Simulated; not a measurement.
Crystal: HfMg3.

```xyz
4
Lattice="3.0257 0.0000 0.0000 0.0000 5.0893 0.0000 0.0000 0.0000 5.7935" Properties=species:S:1:pos:R:3 pbc="T T T"
Hf    1.5129    0.0000    0.9263
Mg    1.5129    2.5447    4.9197
Mg    0.0000    2.5447    1.9284
Mg    0.0000    0.0000    3.8126
```

The cell comes from a database or a generator and needn't be the stable form of this composition.

- Program: an electronic-structure code
- Task: single point
- Functional: PBE
- Potentials or basis: built-in PAW
- Cutoff: 420 eV (not typed: the program's choice for these potentials)
- k mesh: 9 × 5 × 5
- Occupations: fermi-dirac, width 0.05 eV
- Spin: no spin polarisation

On this cell: pressure 0.2 GPa; largest force 0.107 eV/Å; band gap on the k mesh none (metal or under the smearing width).

The same run follows on a disturbed copy (atoms moved at random, drawn with an rms of 0.05 Å):

```
Hf Mg
1.0
     3.02573    0.00000    0.00000
     0.00000    5.08932    0.00000
     0.00000    0.00000    5.79351
Hf Mg
1 3
Direct
  0.49935 0.00209 0.16276
  0.51004 0.50183 0.85360
  0.99460 0.50057 0.32865
  0.98617 0.00295 0.65176
```

Q: What does the disturbed cell give?

A: The energy (extrapolated to zero smearing) moves by +2.5 meV/atom; pressure 0.4 GPa; largest force 0.244 eV/Å; band gap on the k mesh none (metal or under the smearing width).

Forces in eV/Å, atoms in the order of the input:
```
Hf  -0.092 -0.029 -0.224
Mg  -0.053  0.013 -0.069
Mg   0.056  0.041  0.206
Mg   0.089 -0.024  0.087
```

Stress tensor (GPa, compression positive):
```
 0.18  0.00 -0.07
 0.00  0.38  0.03
-0.07  0.03  0.61
```

Run times: of two timed runs behind this (PBE single point; inputs of 4 atoms), the shorter took 9.8 s of wall time and the longer 48 s, on 2 threads of Intel Xeon at 2.5 GHz (Skylake/Cascade Lake). Launch command: `dft run input.yaml --threads 2 --pin off --max-ram 5120MiB --backend cpu --events-out ev --progress --plain --runs-dir out`. The hosts were shared, so the times are rough. The program was a development build.
